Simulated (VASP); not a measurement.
# Find the fault: MnO₂, DFT+U run

MnO₂, R-3m (no. 166), 6 atoms in the cell. PBE, DFT+U; PAW potentials Mn_pv, O (PBE set).

The run ends normally, but its results are wrong: gap 1.200 in place of 2.080 eV; forces off by up to 0.390 eV/Å; site moments off by up to 0.436 μB.

The input:

INCAR:
```
SYSTEM = MnO2
PREC = Accurate ; ENCUT = 430
EDIFF = 1E-6 ; NELM = 60
ALGO = Normal ; ISMEAR = 0
SIGMA = 0.05 ; LREAL = .False.
LASPH = .True. ; LMAXMIX = 4
LORBIT = 11 ; LWAVE = .False.
LCHARG = .False. ; GGA = PE
ISPIN = 2 ; MAGMOM = 5 -5 0 0 0 0
ISIF = 2 ; AMIX = 0.2
BMIX = 1E-4 ; AMIX_MAG = 0.8
BMIX_MAG = 1E-4 ; LDAU = .True.
LDAUTYPE = 2 ; LDAUL = -1 2
LDAUU = 0 5 ; LDAUJ = 0 0
LDAUPRINT = 1
```

KPOINTS:
```
Automatic mesh
0
Gamma
  7 4 4
  0 0 0
```

POSCAR:
```
MnO2
1.0
    2.8568696788      0.0000000000      0.0000000000
   -1.4284348394     -0.8247072390     -4.5839315268
    0.0000000000      4.9482434342      0.0000000000
Mn O
2 4
Direct
    0.0000000000      0.0000000000      0.0000000000
    0.5000000000      0.0000000000      0.5000000000
    0.8965467350      0.7930934700      0.6321822450
    0.3965467350      0.7930934700      0.1321822450
    0.6034532650      0.2069065300      0.8678177550
    0.1034532650      0.2069065300      0.3678177550
```

Commands:
```
cat potpaw_PBE.64/Mn_pv/POTCAR potpaw_PBE.64/O/POTCAR > POTCAR
mpirun -np 4 vasp_std > vasp.out
```

## Answer

Cause: U typed against the POSCAR's order of elements. LDAUL, LDAUU and LDAUJ follow the order of the elements in POSCAR, so U acts here on the wrong shell.

Changes that mend it:
```
- LDAUL = -1 2
- LDAUU = 0 5
+ LDAUL = 2 -1
+ LDAUU = 5 0
```

The faulty run was also given a lower NELM, to keep it short.

The working inputs serve as the yardstick here. Their own meshes and cutoffs needn't be converged.

Timing: 3 timed runs behind this (inputs of 6 atoms) took 76 s to 44 min of wall time each, on 4 MPI ranks of Intel Xeon Platinum 8175M (Skylake/Cascade Lake). Among them: PBE+U relaxation, 44 min. The hosts were shared, so the times are rough.
